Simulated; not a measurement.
Runs of the program on H. It takes space group I4/mmm (No. 139, tetragonal). The conventional cell has a = 3.383 Å, b = 3.383 Å, c = 4.117 Å, α = 90.00°, β = 90.00°, γ = 90.00°. H (site symmetry 4mm) is surrounded by 1 H at 0.74 Å.

```tsv
level	cutoff (eV)	gap on the mesh (eV)	pressure (GPa)	relaxed volume (Å³/atom)
LDA	420	7.39	0.0	7.70
PBE	420	9.34	0.0	15.74
RPBE	420	9.54	0.0	19.05
r2SCAN	500	(c)	0.0	(a)
revPBE	420	9.80	0.0	24.67
BLYP	420	10.00	0.0	(b)
PBEsol	420	9.03	0.0	13.97
```

Alike in all rows: task relaxation of cell and atoms; potentials or basis built-in PAW; no spin polarisation; cell relaxed; k mesh 11 × 11 × 11; smearing fermi-dirac 0.05 eV.

Problem. Estimate the missing entries.

Solution. (a) 15.59; (b) 32.81; (c) 10.35.

Caveats: the volume moved by over 15 %; odd divisions of the mesh miss points on the zone boundary, where band edges often lie, so the gap on the mesh can be too wide; the plane-wave basis is chosen anew once the cell has moved, so the energies of steps on either side of that aren't comparable; the potentials were made for another functional, which shifts forces and pressure (some runs); the PAW data sets were made with another functional, which shifts forces and pressure a little (some runs).

A k mesh can miss the band edges.

Wall time of the runs with 2 atoms in the input: LDA cell relaxation, 6 s; PBEsol cell relaxation, 7.8 s; PBE cell relaxation, 8.7 s; RPBE cell relaxation, 9.3 s; revPBE cell relaxation, 13 s; r2SCAN cell relaxation, 16 s; BLYP cell relaxation, 20 s. They ran on 2 threads of Arm Neoverse V2. The times give a sense of scale, and aren't a controlled comparison. The hosts were shared, and the program was a development build.
